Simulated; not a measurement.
HfS2:

```
Hf S
1.0
     3.73424    0.00000    0.00000
    -1.86712    3.23395    0.00000
     0.00000    0.00000    6.21292
Hf S
1 2
Direct
  0.00000 0.00000 0.00000
  0.33333 0.66667 0.23605
  0.66667 0.33333 0.76395
```

The cell is a database's computed one.

The cell isn't the ideal one: cell stretched.

| Property | Result |
| --- | --- |
| Program | unnamed code |
| Task | relaxation of cell and atoms |
| Functional | PBEsol |
| Dispersion | D3(BJ) |
| Potentials or basis | all-electron LAPW, scalar-relativistic |
| Basis error allowed | 0.001 eV/atom |
| k mesh | 8 × 8 × 5 |
| Occupations | cold, width 0.1 eV |
| Spin | no spin polarisation |
| Hubbard terms | Hf d U = 6.2 eV |

At the start: volume 25.01 Å³/atom.

Question: How do energy, volume and symmetry change on relaxing?

Answer: Over 7 steps the energy falls by 50.7 meV/atom and the volume is 21.27 Å³/atom (-14.9 %); space group P-3m1 (No. 164, to 0.05 Å).

The path:
```
step  energy change (eV)  largest force (eV/Å)  volume (Å³)
   1              0.0000                0.5618        75.03
   2             -0.0745                0.6180        69.15
   3             -0.1457                0.2027        64.30
   4             -0.1508                0.0825        64.17
   5             -0.1518                0.0022        63.91
   6             -0.1518                0.0001        63.82
   7             -0.1520                0.0002        63.82
```

Final structure:
```
CELL_PARAMETERS angstrom
3.65184 0.00000 0.00000
-1.82592 3.16259 0.00000
0.00000 0.00000 5.52579
ATOMIC_POSITIONS crystal
Hf 0.00000 0.00000 0.00000
S 0.33333 0.66667 0.25764
S 0.66667 0.33333 0.74236
```

Caveat: U is the effective U less J, on atomic orbitals that reach past the spheres.

Run time: a run of the PBEsol+D3(BJ)+U cell relaxation behind this (3 atoms in its input) needed 78 s (wall time) on 2 threads of Intel Xeon Platinum 8375C (Ice Lake), with a peak memory of 0.53 GiB. Launch command: `dft run input.yaml --threads 2 --pin off --max-ram 5120MiB --backend cpu --events-out ev --progress --plain --runs-dir out`. The host was shared, so the time is rough. The program was a development build.
